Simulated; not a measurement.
A 3-atom cell of SrC2 (I4/mmm) from a materials database, relaxed with r2SCAN. Space group I4/mmm (No. 139), tetragonal; a = 4.101 Å, c = 6.806 Å in the conventional setting, 19.08 Å³ an atom. Sr has 10 C at 2.78–2.97 Å; C has 1 C at 1.25 Å and 5 Sr at 2.78–2.97 Å.

```cif
data_structure
_symmetry_space_group_name_H-M 'I4/mmm'
_symmetry_Int_Tables_number 139
_cell_length_a 4.1010
_cell_length_b 4.1010
_cell_length_c 6.8059
_cell_angle_alpha 90.000
_cell_angle_beta 90.000
_cell_angle_gamma 90.000
_cell_volume 114.46
loop_
_atom_site_label
_atom_site_type_symbol
_atom_site_symmetry_multiplicity
_atom_site_Wyckoff_symbol
_atom_site_fract_x
_atom_site_fract_y
_atom_site_fract_z
_atom_site_occupancy
Sr1 Sr 2 a 0.00000 0.00000 0.00000 1
C1 C 4 e 0.00000 0.00000 0.40796 1
```

4 runs of a PAW code on this cell differ in the functional (and in the settings that go with it). Levels are in eV from each run's valence top; v1 is the last filled band, c1 the first empty one.

Run A, mean stress -3.5 GPa (compression positive):
```tsv
point	v5	v3	v1	c1	c2	c3
Γ	-12.26	-2.18	-0.89	3.44	3.44	4.44
X	-12.09	-1.92	-0.81	1.53	5.96	7.33
P	-12.05	-1.67	-0.13	3.31	3.31	7.64
N	-11.71	-2.16	-0.35	4.78	5.87	6.31
```

Run B, mean stress +1.1 GPa (compression positive):
```tsv
point	v5	v3	v1	c1	c2	c3
Γ	-12.41	-2.13	-0.86	3.56	3.56	4.63
X	-12.25	-1.87	-0.78	1.68	6.06	7.40
P	-12.21	-1.63	-0.13	3.45	3.45	7.70
N	-11.88	-2.14	-0.34	4.87	5.94	6.47
```

Run C, mean stress -0.4 GPa (compression positive):
```tsv
point	v5	v3	v1	c1	c2	c3
Γ	-13.52	-2.21	-0.69	4.79	4.79	5.95
X	-13.36	-1.81	-0.82	2.75	7.51	8.98
P	-13.31	-1.53	-0.16	4.65	4.65	9.29
N	-12.91	-2.09	-0.37	6.10	7.33	7.93
```

Run D, mean stress -0.5 GPa (compression positive):
```tsv
point	v5	v3	v1	c1	c2	c3
Γ	-13.77	-2.35	-0.52	6.08	6.08	7.14
X	-13.59	-1.72	-0.87	3.96	8.92	10.17
P	-13.54	-1.41	-0.17	5.90	5.90	10.50
N	-13.10	-2.01	-0.38	7.40	8.75	9.13
```

Q: Match the runs to LDA, PBE, r2SCANh, DDH-PBE0.

A: A is LDA, B is PBE, C is r2SCANh, D is DDH-PBE0. In order of the gap: LDA 1.53, PBE 1.68, r2SCANh 2.75, DDH-PBE0 3.96 eV.

The values are computed, spin-unpolarised, and not measurements.

The stress of a hybrid is loosely converged in these runs.

The meshes of the hybrids are coarse, so their gaps aren't converged to the digits shown.

Timing: 7 timed runs behind this (inputs of 3 atoms) took 3.4 s to 3 min of wall time each (median 31 s), on 2 threads of Arm Neoverse N1. Of these: LDA single point, 3.4 s; PBE band structure, 4.2 s; PBE relaxation, 12 s; r2SCAN relaxation, 31 s; r2SCANh single point, 3 min. Launch command: `dft run input.yaml --threads 2 --pin off --max-ram 2211MiB --backend cpu --events-out ev --progress --plain --runs-dir out`. Each time covers all that its run computed. The hosts were shared with other jobs. The program was a development build.
